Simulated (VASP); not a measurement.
# Ta, equation of state: which settings are enough?

Ta, P6_3/mmc (no. 194), 2 atoms in the cell. PBE; PAW potentials Ta_pv (PBE set). VASP 6.6.1.

Wanted: equilibrium volume within 0.5 %; bulk modulus within 2.5 %.

What the run is for: choice of potentials; Volumes (times the given one): 0.91, 0.94, 0.97, 1, 1.03, 1.06, 1.09.

## Potentials and cutoff

| Potentials and cutoff | Equilibrium volume (Å³/atom) | Bulk modulus (GPa) | Time (s) |
|---|---|---|---|
| Ta_sv_GW, ENCUT 460 | 18.72 | 186.2 | 224 |
| Ta_pv, ENCUT 450 | 18.75 | 187 | 142 |
| Ta, ENCUT 450 | 18.57 | 192.3 | 93 |

## Question

For each series: keep the first row unless others stay within the tolerance and take at least 30 % less time, and then take the fastest.

## Answer

- Potentials and cutoff: Ta_pv, ENCUT 450

## All choices together

| Input | Equilibrium volume (Å³/atom) | Bulk modulus (GPa) | Time (s) |
|---|---|---|---|
| chosen settings | 18.75 | 187 | 142 |
| reference settings throughout | 18.72 | 186.2 | 224 |

The tolerance is met.

## The input

INCAR:
```
SYSTEM = Ta
GGA = PE ; ISMEAR = 1
SIGMA = 0.1 ; LWAVE = .FALSE.
LCHARG = .FALSE. ; ISIF = 2
NSW = 0 ; ENCUT = 450
PREC = Accurate ; LASPH = .TRUE.
LREAL = .FALSE. ; ALGO = Normal
EDIFF = 1E-7 ; NELM = 120
GGA_COMPAT = .FALSE.
```

KPOINTS:
```
k-points
0
Gamma
  13 13 7
```

POSCAR.step1:
```
Ta
1.0
    2.8106116719      0.0000000000      0.0000000000
   -1.4053058360      2.4340611081      0.0000000000
    0.0000000000      0.0000000000      5.0063887120
Ta
2
Direct
    0.3333333333      0.6666666667      0.2500000000
    0.6666666667      0.3333333333      0.7500000000
```

POSCAR.step2:
```
Ta
1.0
    2.8411641924      0.0000000000      0.0000000000
   -1.4205820962      2.4605203670      0.0000000000
    0.0000000000      0.0000000000      5.0608102442
Ta
2
Direct
    0.3333333333      0.6666666667      0.2500000000
    0.6666666667      0.3333333333      0.7500000000
```

POSCAR.step3:
```
Ta
1.0
    2.8710733819      0.0000000000      0.0000000000
   -1.4355366909      2.4864224848      0.0000000000
    0.0000000000      0.0000000000      5.1140858461
Ta
2
Direct
    0.3333333333      0.6666666667      0.2500000000
    0.6666666667      0.3333333333      0.7500000000
```

POSCAR.step4:
```
Ta
1.0
    2.9003720726      0.0000000000      0.0000000000
   -1.4501860363      2.5117958953      0.0000000000
    0.0000000000      0.0000000000      5.1662740000
Ta
2
Direct
    0.3333333333      0.6666666667      0.2500000000
    0.6666666667      0.3333333333      0.7500000000
```

POSCAR.step5:
```
Ta
1.0
    2.9290904955      0.0000000000      0.0000000000
   -1.4645452477      2.5366667791      0.0000000000
    0.0000000000      0.0000000000      5.2174285545
Ta
2
Direct
    0.3333333333      0.6666666667      0.2500000000
    0.6666666667      0.3333333333      0.7500000000
```

POSCAR.step6:
```
Ta
1.0
    2.9572565550      0.0000000000      0.0000000000
   -1.4786282775      2.5610593022      0.0000000000
    0.0000000000      0.0000000000      5.2675992145
Ta
2
Direct
    0.3333333333      0.6666666667      0.2500000000
    0.6666666667      0.3333333333      0.7500000000
```

POSCAR.step7:
```
Ta
1.0
    2.9848960688      0.0000000000      0.0000000000
   -1.4924480344      2.5849958232      0.0000000000
    0.0000000000      0.0000000000      5.3168319673
Ta
2
Direct
    0.3333333333      0.6666666667      0.2500000000
    0.6666666667      0.3333333333      0.7500000000
```

Commands (each step's output is kept before the next begins):
```
cat potpaw_PBE.64/Ta_pv/POTCAR > POTCAR
cp POSCAR.step1 POSCAR
mpirun -np 1 vasp_std > vasp.out
cp POSCAR.step2 POSCAR
mpirun -np 1 vasp_std > vasp.out
cp POSCAR.step3 POSCAR
mpirun -np 1 vasp_std > vasp.out
cp POSCAR.step4 POSCAR
mpirun -np 1 vasp_std > vasp.out
cp POSCAR.step5 POSCAR
mpirun -np 1 vasp_std > vasp.out
cp POSCAR.step6 POSCAR
mpirun -np 1 vasp_std > vasp.out
cp POSCAR.step7 POSCAR
mpirun -np 1 vasp_std > vasp.out
```

Limits: Total energies under different potentials can't be compared; the cell and the gap can; every volume keeps the cell's shape and the atoms' fractional positions, so the modulus is that of a clamped cell, stiffer than the relaxed one, above all in layered crystals.

The chosen input took VASP 6.6.1 142 s on 1 core (AMD EPYC 9R45 (Zen 5)), a shared host.
